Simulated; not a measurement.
A plane-wave DFT run (scalar-relativistic PAW potentials unless the input names others): input and command.

```yaml
crystal:
  lattice:
    - [2.7804618464, -2.7803307223, 0.0]
    - [2.7804618464, 2.7803307223, 0.0]
    - [0.0, 0.0, 3.9321379414]
  atoms:
    - { symbol: Ca, position: [0.5, 0.5, 0.0] }
    - { symbol: Ti, position: [0.0, 0.0, 0.5] }
    - { symbol: O, position: [0.0, 0.0, 0.0] }
    - { symbol: O, position: [0.0, 0.5, 0.5] }
    - { symbol: O, position: [0.5, 0.0, 0.5] }
basis:
  ecutwfc: 420
kpoints:
  mp_grid: { grid: [8, 7, 9] }
hamiltonian:
  xc: pbe
  hubbard: { sites: [{ species: Ti, l: d, u_eff: 4.0 }] }
scf:
  occupations: { method: gaussian, width: 0.02 }
  max_iter: 50
output:
  forces: true
  eigenvalues: true
  stress: true
```

```bash
dft run input.yaml --threads 2 --pin off --max-ram 5120MiB --backend cpu --events-out ev --progress --plain --runs-dir out
```

Abridged log:
```
Warning: 40 symmetry operations that the atoms keep within the bar at which the run's group was sought (crystal.symmetry.tolerance 1.0e-5, or twice it) were not taken beside the 8 unitary ones that the detection took (of a slab, those that keep its plane). ...
Warning: crystal.symmetry: narrowed to the stabiliser of the k-point mesh — unitary ops 8 → 4; excluded 4 operations that carry a point of the 8×7×9 mesh (shift [0, 0, 0]) off the mesh (the run samples exactly the mesh kpoints.mp_grid names, as under crystal.symmetry.detect: false, and its converged state has the mesh's symmetry, not the crystal's; ε∞, the Born charges and the force constants of a linear response (`dielectric:` by the response, `phonons.method: dfpt`) are averaged over those of the crystal's operations that the state keeps within a tolerance, where `mesh_tensors`, `unaveraged_ ...
Ca: projections on atomic orbitals take those of the free atom [Ne] 3s2 3p6 4s2, of charge +0.00 (hamiltonian.pseudopotentials.projection_atoms); the dataset's partial waves leave at most 2.9e-7 of an orbital's norm unspanned inside its sphere
Ti: projections on atomic orbitals take those of the free atom [Ne] 3s2 3p6 3d2 4s2, of charge +0.00 (hamiltonian.pseudopotentials.projection_atoms); the dataset's partial waves leave at most 4.1e-7 of an orbital's norm unspanned inside its sphere
O: projections on atomic orbitals take those of the free atom [He] 2s2 2p4, of charge +0.00 (hamiltonian.pseudopotentials.projection_atoms); the dataset's partial waves leave at most 1.9e-8 of an orbital's norm unspanned inside its sphere
Pseudopotentials: kind: paw
Pseudopotential: Ca, paw, valence charge 10, recommended cutoff 420 eV (normal)
Pseudopotential: Ti, paw, valence charge 12, recommended cutoff 420 eV (normal)
Pseudopotential: O, paw, valence charge 6, recommended cutoff 420 eV (normal)
Functional definition: PBE
Crystal: 5 atoms, lattice volume = 60.796 Å³
Basis set: ecut = 420 eV, 1213 PW (Γ), exchange–correlation on 54×54×54 points (8 copies of the dense FFT grid, shifted against one another)
Bands: 25, of which v1, the nominal top of the filled ones, is band 20 counted from 1 (19 counted from 0)
Symmetry: 4 space group operations
k-points: 145 of 504
Initial density: superposition of atomic densities (chi_scale 0.1, normalization cell, long waves of neutral atoms under a Hubbard term (reshape's long-wave potential 0.00 eV rms, cloud 2.42 Å wide))
Initial wavefunctions: pseudopotential atomic-orbital guess
Functional: x = pbe(κ = 0.804, μ = 0.21951497), c = pbe(β = 0.06672455)
SCF iter   1: F=—  HF=-6023.850542 eV  |F-HF|=—  |Δ(HF+E_count)|=         —  Δρ=6.40e-2  dr2=2.77e0  ethr=3.10e-3  ⟨swp⟩=7.1  Hψ=19928  notcnv=0
SCF iter   2: F=—  HF=-6023.311744 eV  |F-HF|=—  |Δ(HF+E_count)|=   5.39e-1  Δρ=3.35e-2  dr2=4.78e-1  ethr=3.10e-3  ⟨swp⟩=2.8  Hψ=8038  notcnv=0  defer=145
SCF iter   3: F=—  HF=-6023.295143 eV  |F-HF|=—  |Δ(HF+E_count)|=   1.66e-2  Δρ=1.57e-2  dr2=1.46e-1  ethr=1.19e-3  ⟨swp⟩=3.2  Hψ=8459  notcnv=0  defer=147
SCF iter   4: F=—  HF=-6023.304825 eV  |F-HF|=—  |Δ(HF+E_count)|=   9.68e-3  Δρ=6.36e-3  dr2=1.58e-2  ethr=3.64e-4  ⟨swp⟩=3.3  Hψ=7469  notcnv=0  defer=145
SCF iter   5: F=—  HF=-6023.310703 eV  |F-HF|=—  |Δ(HF+E_count)|=   5.88e-3  Δρ=1.36e-3  dr2=9.69e-4  ethr=3.95e-5  ⟨swp⟩=2.3  Hψ=5688  notcnv=0  defer=145
SCF iter   6: F=—  HF=-6023.311461 eV  |F-HF|=—  |Δ(HF+E_count)|=   7.59e-4  Δρ=2.87e-4  dr2=4.59e-5  ethr=2.42e-6  ⟨swp⟩=2.1  Hψ=5385  notcnv=0  defer=145
SCF iter   7: F=—  HF=-6023.311522 eV  |F-HF|=—  |Δ(HF+E_count)|=   6.05e-5  Δρ=1.31e-4  dr2=1.08e-5  ethr=1.15e-7  ⟨swp⟩=2.6  Hψ=6257  notcnv=0  defer=145
SCF iter   8: F=—  HF=-6023.311523 eV  |F-HF|=—  |Δ(HF+E_count)|=   8.30e-7  Δρ=8.61e-5  dr2=3.95e-6  ethr=2.70e-8  ⟨swp⟩=2.0  Hψ=5197  notcnv=0  defer=145
SCF iter   9: F=-6023.311522 eV  HF=-6023.311522 eV  |F-HF|=1.57e-8  |Δ(HF+E_count)|=   4.47e-7  Δρ=1.24e-5  dr2=7.27e-8  ethr=2.50e-10  ⟨swp⟩=10.1  Hψ=19049  notcnv=0
SCF 1 converged in 9 iterations: F = -6023.311522 eV  dr2 = 7.27e-8
SCF converged after 9 iterations
Free energy (F): -6023.311522 eV
Harris-Foulkes:  -6023.311522 eV  (|F-HF|=1.57e-8)
Internal energy: -6023.311522 eV  (E = F + TS)
E sigma→0 (E₀):  -6023.311522 eV
Fermi energy:    9.938574 eV
--- Forces (eV/Å), atoms counted from 1 ---
  atom   1  Ca     0.00000000     0.00000000     0.00000000
  atom   2  Ti     0.00000000     0.00000000     0.00000000
  atom   3  O      0.00000000     0.00000000     0.00000000
  atom   4  O      0.00000000     0.00000000     0.00000000
  atom   5  O      0.00000000     0.00000000     0.00000000
--- Stress (GPa, compression-positive) ---
       -4.808297       0.000686       0.000000
        0.000686      -4.799573       0.000000
        0.000000       0.000000      -4.807963
  P = ⅓ Tr σ = -4.8053 GPa (-48.053 kbar)
Occupation matrices written to <dir>
```

One setting here is unusual or wrong in general: a mesh that breaks the symmetry (kpoints.mp_grid.grid: [8, 8, 8] → [8, 7, 9]). For this cell it did little harm to the result: the run converged in 9 SCF iterations with an energy at zero smearing 0.02 meV/atom above the reference's, pressure -4.81 GPa, largest force 0.000 eV/Å, gap on the mesh 2.32 eV. The program drops the symmetry operations that the mesh breaks, which leaves more k-points to solve, 145 here. A reference run on usual settings, whose relaxation ended at this geometry, converged, and the end of its own relaxation has pressure -4.81 GPa, largest force 0.000 eV/Å, gap on the mesh 2.30 eV (its cell was held, or driven to that pressure on purpose).

Time: 11 s on 2 threads of Arm Neoverse V1 (shared host), peak memory 0.6 GiB.